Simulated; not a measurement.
**All-electron card of WN**

```
W N
1.0
     2.89000    0.00000    0.00000
    -1.44500    2.50281    0.00000
     0.00000    0.00000    2.83000
W N
1 1
Direct
  0.33333 0.66667 0.50000
  0.00000 0.00000 0.00000
```

Atom numbers follow the list: W1, N2.

The geometry is COD entry 1539264, unchecked; take it as a test cell.

Spin polarisation is left out, and whether a magnetic state lies lower isn't shown here.

No spin–orbit coupling, which matters for the heavy atoms here.

All numbers are computed: DFT, PBE, all-electron LAPW, scalar-relativistic; DFT, PBE, PAW with the program's default frozen-core files, scalar-relativistic.

For LAPW: a Γ-centred 16×16×14 k mesh, Fermi–Dirac smearing of 0.05 eV, basis error target 0.5 meV/atom, no spin polarisation. PAW takes a cutoff of 420 eV at this cell. The runs share mesh, smearing and spin set-up. Values come from LAPW unless marked.

* Bader charges (from the PAW run): W1 +1.45, N2 -1.45 e
* Pressure at this cell: 50.8 kbar
* Density of states at the Fermi level (0.2 eV bin): 1.01 states/eV per cell
* Band gap: none: with an odd electron count and no spin polarisation the bands can't all be full, a metal in this set-up (spin order or a larger cell could open a gap)
* Volume per atom: 10.23 Å³

Give the computed value. Stress xx, yy, zz (compression positive).

0.25, 0.25, 14.75 GPa.

Give the computed value. Löwdin charges (with 0.10 e of the cell spilling out of the atomic basis, so their sizes and signs hang on that basis).

W1 0.78, N2 -0.68 e.

Timing: of two timed runs behind this (inputs of 2 atoms), the shorter needed 36 s of wall time and the longer 2.1 min, on one thread (processor not recorded). The program was a development build.
